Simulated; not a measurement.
SnS (started from an entry of an open crystallographic database), relaxed with r2SCAN+rVV10. Space group Cmcm (No. 63), orthorhombic; conventional cell a = 4.061 Å, b = 11.579 Å, c = 4.065 Å, 23.89 Å³ an atom. Sn is surrounded by 5 S at 2.57–2.89 Å; S is surrounded by 5 Sn at 2.57–2.89 Å.

The axes x, y and z are those of this cell:
```
CELL_PARAMETERS angstrom
2.03032 -5.78955 0.00000
2.03032 5.78955 0.00000
0.00000 0.00000 4.06471
ATOMIC_POSITIONS crystal
Sn 0.87475 0.12525 0.25000
Sn 0.12525 0.87475 0.75000
S 0.65244 0.34756 0.25000
S 0.34756 0.65244 0.75000
```

Unstrained: The r2SCAN gap is indirect, 0.330 eV (k = (0.292, 0.293, 0) to Y), below the direct gap of 0.979 eV at k = (-1/2, -1/2, 1/3). The HSE06 gap is indirect, 0.568 eV (k = (0.292, 0.293, 0) to Y), below the direct gap of 1.125 eV at k = (-1/2, -1/2, 1/3). Meshes: r2SCAN 6×6×6, HSE06 4×4×4. Strains are changes of length per length, and xy shears are angles. After each strain the atoms were relaxed again with r2SCAN+rVV10 within the symmetry that the strain leaves, so tilts or polar shifts that break it weren't tested; points keep the names that they have in the unstrained zone. The values are computed, spin-unpolarised, and not measurements.

(1) Apply uniaxial -5.75 % along y, other directions held. How far does the gap move, against the unstrained cell?

(2) Apply uniaxial -5.64 % along x, other directions held. How far does the gap move, against the unstrained cell?

(3) For epitaxial +5.75 % in the xy plane, how far does the free direction move, and what happens to the gap?

(4) Estimate what xy shear, engineering strain (angle) +4.86 % does to the gap.

(5) Order the strained cells by their HSE06 gap, smallest first.
A. epitaxial +5.75 % in the xy plane
B. uniaxial -5.64 % along x, other directions held
C. uniaxial -5.75 % along y, other directions held
D. xy shear, engineering strain (angle) +4.86 %

## Answers

(1) r2SCAN: the gap goes from 0.330 to 0.506 eV (+0.176 eV); the edges go from (0.292, 0.293, 0) → Y to (0.296, 0.297, 0) → Y. HSE06: the gap goes from 0.568 to 0.740 eV (+0.172 eV); the edges go from (0.292, 0.293, 0) → Y to (0.296, 0.297, 0) → Y.

(2) r2SCAN: the gap goes from 0.330 to 0.056 eV (-0.274 eV); the edges go from (0.292, 0.293, 0) → Y to C₀ → Y; so small a gap is at the limit of these settings. HSE06: the gap goes from 0.568 to 0.253 eV (-0.315 eV); the edges go from (0.292, 0.293, 0) → Y to C₀ → Y.

(3) The normal strain at zero normal stress is -2.88 %, 0.50 of the in-plane strain with the sign turned. r2SCAN: the gap goes from 0.330 to 0.370 eV (+0.040 eV). HSE06: the gap goes from 0.568 to 0.624 eV (+0.056 eV).

(4) r2SCAN: the gap goes from 0.330 to 0.259 eV (-0.071 eV); the edges go from (0.292, 0.293, 0) → Y to (0.350, 0.233, 0) → Y. HSE06: the gap goes from 0.568 to 0.489 eV (-0.079 eV); the edges go from (0.292, 0.293, 0) → Y to (0.350, 0.233, 0) → Y.

(5) B (0.25 eV), D (0.49 eV), A (0.62 eV), C (0.74 eV).

Spin-orbit coupling is left out, which matters wherever the heavy atoms make up the band edges.

Where an edge lies off the special points, it is a point of the mesh or the k point where a search put PBE's edge or least direct gap, reused for the other functionals, whose own edges may lie a little apart.

Coordinates of k points refer to the reciprocal vectors of the primitive cell of the runs.

The meshes of the hybrids are coarse, so their gaps aren't converged to the digits shown.

Wall time of the runs with 4 atoms in the input: r2SCAN single point (5 runs), 3 to 5.7 s each; HSE06 single point (5 runs), 37 to 54 s each. They ran on 4 threads of Intel Xeon 6975P-C (Granite Rapids). Launch command: `dft run input.yaml --threads 4 --pin off --max-ram 4608MiB --backend cpu --events-out ev --progress --plain --runs-dir out`. Each time covers all that its run computed. The hosts were shared with other jobs. The program was a development build.
